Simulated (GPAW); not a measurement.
# CrB2 (P6/mmm) in GPAW: relaxation of cell and atoms with BP86

Aim: the relaxation of cell and atoms of CrB2 with BP86.

Everything below comes from runs of GPAW 26.7.0. Logs are shortened: lines on timing, memory, paths and dates and some standing lists are left out, and cuts for length are marked. The log counts tension as positive stress, the text compression.

### Step 1. Starting point

It takes space group P6/mmm (No. 191, hexagonal). Conventional cell: a = 2.970 Å, b = 2.970 Å, c = 3.070 Å, α = 90.00°, β = 90.00°, γ = 120.00°. Around Cr (site symmetry 6/mmm) lie 12 B at 2.30 Å. Around B (site symmetry -6m2) lie 3 B at 1.71 Å.

### Step 2. Relaxation of cell and atoms, BP86, collinear spin, ferromagnetic start, target pressure 2 GPa, at which the enthalpy is minimised

The input, run.py:

```python
from ase.filters import FrechetCellFilter
from ase.io import read, write
from ase.optimize import BFGS
from ase.units import GPa
from gpaw import GPAW, PW, setup_paths

setup_paths.insert(0, '.')

atoms = read('CrB2.cif')
atoms.set_initial_magnetic_moments([3.0, 0.0, 0.0])

calc = GPAW(mode=PW(800),
            xc='GGA_X_B88+GGA_C_P86',
            kpts={'size': (6, 6, 5), 'gamma': True},
            occupations={'name': 'fermi-dirac', 'width': 0.05},
            nbands=16,
            convergence={'density': 1e-06, 'energy': 1e-06, 'eigenstates': 1e-10},
            maxiter=150,
            txt='gpaw.txt')
atoms.calc = calc
opt = BFGS(FrechetCellFilter(atoms, scalar_pressure=2 * GPa), trajectory='relax.traj', logfile='-')
done = opt.run(fmax=0.05, steps=40)
calc.write('gs.gpw')
write('result.traj', atoms)
print('Converged:', done)
print('Cell:', atoms.cell.cellpar().round(4))
print('Volume:', round(atoms.get_volume(), 4))
print(atoms.get_scaled_positions().round(5))
```

The input, CrB2.cif:

```cif
data_CrB2
_cell_length_a 2.97000000
_cell_length_b 2.97000000
_cell_length_c 3.07000000
_cell_angle_alpha 90.00000000
_cell_angle_beta 90.00000000
_cell_angle_gamma 120.00000000
_space_group_name_H-M_alt 'P1'
_space_group_name_Hall 'P 1'
_space_group_IT_number 1
loop_
_space_group_symop_operation_xyz
'x,y,z'
loop_
_atom_site_label
_atom_site_type_symbol
_atom_site_symmetry_multiplicity
_atom_site_Wyckoff_symbol
_atom_site_fract_x
_atom_site_fract_y
_atom_site_fract_z
_atom_site_occupancy
Cr1 Cr 1 a 0.0000000000 0.0000000000 0.0000000000 1
B1 B 1 a 0.6666666667 0.3333333333 0.5000000000 1
B2 B 1 a 0.3333333333 0.6666666667 0.5000000000 1
```

Potentials or basis: PAW data sets generated in the run's folder for this functional, pw.

Command:

```bash
$ gpaw-setup -f GGA_X_B88+GGA_C_P86 B Cr
$ OMP_NUM_THREADS=1 python run.py
```

gpaw.txt:

```text
__  _  _
 | _ |_)|_||  |
 |__||  | ||/\| - 26.7.0

Input parameters:
  mode=PW(ecut=800.0),
  convergence={'density': 1e-06, 'energy': 1e-06, 'eigenstates': 1e-10},
  kpts=MonkhorstPack(size=(6, 6, 5), gamma=True),
  maxiter=150,
  nbands=16,
  occupations=Occupations(name='fermi-dirac', width=0.05),
  xc=XC(name='GGA_X_B88+GGA_C_P86')

Diagonalizing LCAO Hamiltonian
Converting LCAO to pw mode

        B
           B

       Cr

Atoms  # Å, Bohr magnetons
|   | symbol |         x |        y |        z |    initial magnetic moments |
|---|--------|-----------|----------|----------|-----------------------------|
| 0 |     Cr |  0.000000 | 0.000000 | 0.000000 | ( 0.0000,  0.0000,  3.0000) |
| 1 |      B |  1.485000 | 0.857365 | 1.535000 | ( 0.0000,  0.0000,  0.0000) |
| 2 |      B | -0.000000 | 1.714730 | 1.535000 | ( 0.0000,  0.0000,  0.0000) |

Unit cell  # Å
| periodic |         x |        y |        z |  lengths |     angles |
|----------|-----------|----------|----------|----------|------------|
|      yes |  2.970000 | 0.000000 | 0.000000 | 2.970000 |  90.000000 |
|      yes | -1.485000 | 2.572095 | 0.000000 | 2.970000 |  90.000000 |
|      yes |  0.000000 | 0.000000 | 3.070000 | 3.070000 | 120.000000 |

Number of symmetries: 24
Symmetry operations  # r_c * U_cc + t_c -> r_c
|    | kind |            matrix            |
|----|------|------------------------------|
|  0 |  σ   |  1, 1, 0,  0,-1, 0,  0, 0, 1 |
|  1 |  C2  |  1, 1, 0,  0,-1, 0,  0, 0,-1 |
|  2 |  C6  |  1, 1, 0, -1, 0, 0,  0, 0, 1 |
|  3 |  S6  |  1, 1, 0, -1, 0, 0,  0, 0,-1 |
|  4 |  E   |  1, 0, 0,  0, 1, 0,  0, 0, 1 |
|  5 |  σ   |  1, 0, 0,  0, 1, 0,  0, 0,-1 |
|  6 |  σ   |  1, 0, 0, -1,-1, 0,  0, 0, 1 |
|  7 |  C2  |  1, 0, 0, -1,-1, 0,  0, 0,-1 |
|  8 |  σ   |  0, 1, 0,  1, 0, 0,  0, 0, 1 |
[... 213 lines left out ...]
No gap
No difference between direct/indirect transitions

Stress tensor  # eV/Ang^3
|        x |        y |        z |
|----------|----------|----------|
| 0.010234 | 0.000000 | 0.000000 |
| 0.000000 | 0.010234 | 0.000000 |
| 0.000000 | 0.000000 | 0.018365 |

Forces  # eV/Ang
|        x |        y |       z |
|----------|----------|---------|
|  0.00000 |  0.00000 | 0.00000 |  # Cr   0
|  0.00000 |  0.00000 | 0.00000 |  # B    1
| -0.00000 | -0.00000 | 0.00000 |  # B    2

Interpolating wave functions to new cell

        B
           B

       Cr

Atoms  # Å, Bohr magnetons
|   | symbol |         x |        y |        z |    initial magnetic moments |
|---|--------|-----------|----------|----------|-----------------------------|
| 0 |     Cr |  0.000000 | 0.000000 | 0.000000 | ( 0.0000,  0.0000,  1.2705) |
| 1 |      B |  1.483745 | 0.856640 | 1.533238 | ( 0.0000,  0.0000, -0.0052) |
| 2 |      B | -0.000000 | 1.713281 | 1.533238 | ( 0.0000,  0.0000, -0.0052) |

Unit cell  # Å
| periodic |         x |         y |        z |  lengths |     angles |
|----------|-----------|-----------|----------|----------|------------|
|      yes |  2.967490 | -0.000000 | 0.000000 | 2.967490 |  90.000000 |
|      yes | -1.483745 |  2.569921 | 0.000000 | 2.967490 |  90.000000 |
|      yes |  0.000000 |  0.000000 | 3.066477 | 3.066477 | 120.000000 |

Number of symmetries: 24
Symmetry operations  # r_c * U_cc + t_c -> r_c
|    | kind |            matrix            |
|----|------|------------------------------|
|  0 |  σ   |  1, 1, 0,  0,-1, 0,  0, 0, 1 |
|  1 |  C2  |  1, 1, 0,  0,-1, 0,  0, 0,-1 |
|  2 |  C6  |  1, 1, 0, -1, 0, 0,  0, 0, 1 |
|  3 |  S6  |  1, 1, 0, -1, 0, 0,  0, 0,-1 |
|  4 |  E   |  1, 0, 0,  0, 1, 0,  0, 0, 1 |
|  5 |  σ   |  1, 0, 0,  0, 1, 0,  0, 0,-1 |
|  6 |  σ   |  1, 0, 0, -1,-1, 0,  0, 0, 1 |
|  7 |  C2  |  1, 0, 0, -1,-1, 0,  0, 0,-1 |
|  8 |  σ   |  0, 1, 0,  1, 0, 0,  0, 0, 1 |
[... 209 lines left out ...]
No gap
No difference between direct/indirect transitions

Stress tensor  # eV/Ang^3
|        x |         y |        z |
|----------|-----------|----------|
| 0.005506 | -0.000000 | 0.000000 |
| 0.000000 |  0.005506 | 0.000000 |
| 0.000000 |  0.000000 | 0.013814 |

Forces  # eV/Ang
|        x |        y |       z |
|----------|----------|---------|
|  0.00000 |  0.00000 | 0.00000 |  # Cr   0
| -0.00000 |  0.00000 | 0.00000 |  # B    1
|  0.00000 | -0.00000 | 0.00000 |  # B    2

Interpolating wave functions to new cell

        B
           B

       Cr

Atoms  # Å, Bohr magnetons
|   | symbol |         x |        y |        z |    initial magnetic moments |
|---|--------|-----------|----------|----------|-----------------------------|
| 0 |     Cr |  0.000000 | 0.000000 | 0.000000 | ( 0.0000,  0.0000,  1.2674) |
| 1 |      B |  1.478258 | 0.853472 | 1.524960 | ( 0.0000,  0.0000, -0.0051) |
| 2 |      B | -0.000000 | 1.706945 | 1.524960 | ( 0.0000,  0.0000, -0.0051) |

Unit cell  # Å
| periodic |         x |        y |         z |  lengths |     angles |
|----------|-----------|----------|-----------|----------|------------|
|      yes |  2.956515 | 0.000000 | -0.000000 | 2.956515 |  90.000000 |
|      yes | -1.478258 | 2.560417 | -0.000000 | 2.956515 |  90.000000 |
|      yes |  0.000000 | 0.000000 |  3.049920 | 3.049920 | 120.000000 |

Number of symmetries: 24
Symmetry operations  # r_c * U_cc + t_c -> r_c
|    | kind |            matrix            |
|----|------|------------------------------|
|  0 |  σ   |  1, 1, 0,  0,-1, 0,  0, 0, 1 |
|  1 |  C2  |  1, 1, 0,  0,-1, 0,  0, 0,-1 |
|  2 |  C6  |  1, 1, 0, -1, 0, 0,  0, 0, 1 |
|  3 |  S6  |  1, 1, 0, -1, 0, 0,  0, 0,-1 |
|  4 |  E   |  1, 0, 0,  0, 1, 0,  0, 0, 1 |
|  5 |  σ   |  1, 0, 0,  0, 1, 0,  0, 0,-1 |
|  6 |  σ   |  1, 0, 0, -1,-1, 0,  0, 0, 1 |
|  7 |  C2  |  1, 0, 0, -1,-1, 0,  0, 0,-1 |
|  8 |  σ   |  0, 1, 0,  1, 0, 0,  0, 0, 1 |
[... 210 lines left out ...]
No gap
No difference between direct/indirect transitions

Stress tensor  # eV/Ang^3
|         x |         y |         z |
|-----------|-----------|-----------|
| -0.016154 |  0.000000 |  0.000000 |
|  0.000000 | -0.016154 |  0.000000 |
|  0.000000 |  0.000000 | -0.007933 |

Forces  # eV/Ang
|        x |        y |       z |
|----------|----------|---------|
|  0.00000 | -0.00000 | 0.00000 |  # Cr   0
|  0.00000 |  0.00000 | 0.00000 |  # B    1
| -0.00000 | -0.00000 | 0.00000 |  # B    2

# Writing to gs.gpw (mode='')
```

Run time: 47 s. Hardware: 1 thread of Arm Neoverse V2, shared host; peak memory 0.2 GiB.

Results:

```yaml
Free_energy: -23.0765 eV
Relaxed_volume: 7.70 Å³/atom
Relaxed_cell: a = 2.957 Å, b = 2.957 Å, c = 3.050 Å, α = 90.00°, β = 90.00°, γ = 120.00°
Space_group_after_relaxing_to_0.05_Å: P6/mmm (No. 191)
Energy_change_on_relaxing_the_enthalpy_is_what_falls: +0.3 meV/atom
Ionic_steps: 3
Pressure_after_relaxing: 2.1 GPa
Band_gap_on_the_k_mesh: none (metal or under the smearing width)
Net_moment: 1.30 μB per cell
Site_moments: Cr +1.25; B -0.00 μB
```

Stress tensor (GPa, compression positive):
```
2.59 0.00 0.00
0.00 2.59 0.00
0.00 0.00 1.27
```

Step by step:
```tsv
step	energy change (eV)	largest force (eV/Å)	pressure (GPa)	volume (Å³)
1	0.0000	0.0000	-2.07	23.45
2	-0.0006	0.0000	-1.33	23.39
3	0.0009	0.0000	2.15	23.09
```

Final structure:
```
CELL_PARAMETERS angstrom
2.95652 0.00000 0.00000
-1.47826 2.56042 0.00000
0.00000 0.00000 3.04992
ATOMIC_POSITIONS crystal
Cr 0.00000 0.00000 0.00000
B 0.66667 0.33333 0.50000
B 0.33333 0.66667 0.50000
```

Levels at points of the mesh, in eV from the Fermi level:
Spin up:
| k point | band 4 | band 5 | band 6 | band 7 | band 8 | band 9 | band 10 | band 11 |
| --- | --- | --- | --- | --- | --- | --- | --- | --- |
| (0.00, 0.00, 0.00) | -3.74 | -2.69 | -0.44 | -0.44 | 2.07 | 2.07 | 5.40 | 5.40 |
| (0.50, 0.50, 0.00) | -4.05 | -3.81 | -0.82 | -0.12 | 0.36 | 3.56 | 5.81 | 7.37 |
Spin down:
```tsv
k point	band 1	band 2	band 3	band 4	band 5	band 6	band 7	band 8	band 9	band 10
(0.00, 0.00, 0.00)	-14.72	-3.42	-3.42	-2.69	-2.43	0.37	0.37	2.78	2.78	5.47
(0.50, 0.50, 0.00)	-10.35	-10.33	-4.04	-3.68	-2.79	-0.03	1.13	1.91	3.54	6.23
```

Caveat: the k mesh is coarse (spacing up to 0.41 Å⁻¹), so the values aren't converged; each step starts from the last one's moments, so a moment once lost doesn't come back; the real-space grid changes only in steps as the cell moves; a cell with one magnetic atom can't hold antiferromagnetic order, which such compounds often take.
